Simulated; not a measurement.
# P₃N₅: competing structures

Computed with DFT PBE, scalar-relativistic, plane waves, PAW. Settings: cutoff 420 eV, Γ-centred meshes no coarser than 0.19 Å⁻¹ for metals and 0.3 Å⁻¹ for insulators (2π included), Gaussian smearing.

All energies are static (0 K, no zero-point motion). The comparison covers the computed candidates alone. No run is spin-polarised.

```
#   started from    space group  atoms  V (Å³/atom)  ΔE (meV/atom)  gap on mesh (eV)
1  database cell  C2/c (No. 15)     16         12.6              0              3.56
2  database cell  Imm2 (No. 44)      8          9.7             93              2.64
```

The lowest structure: Space group C2/c (No. 15), monoclinic, a = 8.201 Å, b = 5.906 Å, c = 9.260 Å, β = 115.6°. P on Wyckoff site e (2 atoms of the primitive cell) is coordinated by 2 N at 1.57 Å and 2 N at 1.68 Å; P on Wyckoff site f (4 atoms of the primitive cell) has 2 N at 1.56–1.57 Å and 2 N at 1.71–1.73 Å; around N on Wyckoff site a (2 atoms of the primitive cell) lie 2 P at 1.56 Å; N on Wyckoff site f (4 atoms of the primitive cell) has 2 P at 1.57 Å; N on Wyckoff site f (4 atoms of the primitive cell) is coordinated by 3 P at 1.68–1.73 Å. Its energy against the elements is -0.258 eV/atom. Formation energies are uncorrected and refer to the lowest elemental structures computed at the same level (N₂ as a molecule).

Space group C2/c (No. 15). a = 8.201 Å, b = 5.906 Å, c = 9.260 Å, α = 90.00°, β = 115.64°, γ = 90.00°
```tsv
atom	site	symmetry	x	y	z
P	4e	2	0.5000	0.0174	0.7500
P	8f	1	0.8662	0.2041	0.4449
N	4a	-1	0.0000	0.0000	0.5000
N	8f	1	0.8685	0.3618	0.3088
N	8f	1	0.3549	0.8552	0.6000
```

The second: Space group Imm2 (No. 44), orthorhombic, a = 2.633 Å, b = 13.084 Å, c = 4.500 Å. P on Wyckoff site d (2 atoms of the primitive cell) is coordinated by 5 N at 1.72–1.76 Å; P on Wyckoff site a (1 atom of the primitive cell) is coordinated by 2 N at 1.59 Å and 2 N at 1.68 Å; N on Wyckoff site d (2 atoms of the primitive cell) has 3 P at 1.72–1.75 Å; around N on Wyckoff site d (2 atoms of the primitive cell) lie 3 P at 1.68–1.76 Å.

(1) At what pressure would number 2, the only denser structure, take over if both were incompressible?

## Answers

(1) ΔE/ΔV is 93 meV/atom over 12.64 − 9.69 Å³/atom, about 5 GPa. This crude estimate ignores compression.

Run times: 7 of the runs behind this (inputs of 2 to 16 atoms) took 4 s to 4.1 min of wall time each (median 1.7 min), on one thread of various Arm Neoverse and Intel Xeon processors (where recorded). For example: PBE relaxation (2 atoms), 25 s; PBE cell relaxation (4 runs, 4 to 16 atoms), 1.7 to 4.1 min each. Launch command of the longest: `dft run input.yaml --threads 1 --pin off --max-ram 2560MiB --backend cpu --events-out ev --progress --plain --runs-dir out`. This isn't a like-for-like benchmark. Some hosts were shared with other jobs. The program was a development build.
